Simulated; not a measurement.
# SnAs: compression at zero temperature

An exercise on one series of results from a longer session: the logs are not shown, and one member is left open.

The COD entry's cell or inner coordinates are ideal or old and differ from later refinements, so a difference from it is no clean test against experiment.

Method: DFT PBEsol, scalar-relativistic, plane waves, PAW.

1 further run of the same task is left out (set aside as unsound or not needed).

## The system as given

It takes space group Fm-3m (No. 225, cubic). Conventional cell: a = 5.713 Å, b = 5.713 Å, c = 5.713 Å, α = 90.00°, β = 90.00°, γ = 90.00°. Sn (site symmetry m-3m) is surrounded by 6 As at 2.86 Å. As (site symmetry m-3m) has 6 Sn at 2.86 Å in its first shell of neighbours.

Coordinates:

```xyz
2
Lattice="0.0000 2.8565 2.8565 2.8565 0.0000 2.8565 2.8565 2.8565 0.0000" Properties=species:S:1:pos:R:3 pbc="T T T"
Sn    0.0000    0.0000    0.0000
As    2.8565    2.8565    2.8565
```

It is the result of an earlier relaxation at this level (volume 23.31 Å³/atom; gap on the mesh: none (metal)).

Set-up of the first run:

input.yaml reads:

```yaml
crystal:
  lattice:
    - [0.0, 2.8654848341, 2.8654848341]
    - [2.8654848341, 0.0, 2.8654848341]
    - [2.8654848341, 2.8654848341, 0.0]
  atoms:
    - { symbol: Sn, position: [0.0, 0.0, 0.0] }
    - { symbol: As, position: [0.5, 0.5, 0.5] }
basis:
  ecutwfc: 420
kpoints:
  mp_grid: { grid: [12, 12, 12] }
hamiltonian:
  xc: pbesol
scf:
  occupations: { method: gaussian, width: 0.1 }
output:
  forces: true
  stress: true
  eigenvalues: true
relax:
  adjacent_minimum: "off"
  f_tol: 0.008
  max_steps: 50
  cell: { stress_tol: 0.08, p_target: -1.0 }
```

Run with:

```sh
$ dft run input.yaml --threads 1 --pin off --max-ram 2560MiB --backend cpu --events-out ev --progress --plain --runs-dir out
```

Steps of the session up to this table: Target pressure -1 GPa; Relaxing at 1 GPa; 4 GPa; Target pressure 12 GPa; Target pressure 25 GPa; 50 GPa; Relaxing at 90 GPa.

One of the session's tables, all rows but one given; the rest of the session is left out.

It belongs to the step «Volume, cell and gap against pressure». Lengths are those of the vectors of the cell that was run:

| P (GPa) | V (Å³/atom) | a (Å) | b (Å) | c (Å) | ΔH (eV/atom) |
| --- | --- | --- | --- | --- | --- |
| -1 | 23.63 | 4.058 | 4.058 | 4.058 | -0.146 |
| 0 | 23.31 | 4.040 | 4.040 | 4.040 | 0.000 |
| 1 | 22.99 | 4.021 | 4.021 | 4.021 | 0.144 |
| 4 | ? | ? | ? | ? | ? |
| 12 | 20.61 | 3.878 | 3.878 | 3.878 | 1.633 |
| 25 | 18.91 | 3.767 | 3.767 | 3.767 | 3.232 |
| 50 | 16.89 | 3.629 | 3.629 | 3.629 | 6.011 |
| 90 | 15.01 | 3.489 | 3.489 | 3.489 | 9.973 |

**Question.** Estimate the row for P (GPa) = 4.

Worked estimate for «V (Å³/atom)». A straight line through the neighbours (1, 22.99) and (12, 20.61) gives 22.99 + (20.61 − 22.99) × (4 − 1) / (12 − 1) = 22.34; a parabola fitted to 4 rows on both sides gives 22.27.

The run gave: V (Å³/atom): 22.19; a (Å): 3.974; b (Å): 3.974; c (Å): 3.974; ΔH (eV/atom): 0.567. In «V (Å³/atom)» the line misses by +0.15 and the parabola by +0.08.

ΔH is E + PV over the energy at zero pressure; a, b and c are the vectors of the computed cell. 

Run times: 8 timed runs behind this (inputs of 2 atoms) needed 14 to 36 s of wall time each (median 24 s), on one thread of Arm Neoverse N1 or Arm Neoverse V1. Of these: PBEsol cell relaxation, 14 s. The hosts were shared, so the times are rough. The program was a development build.
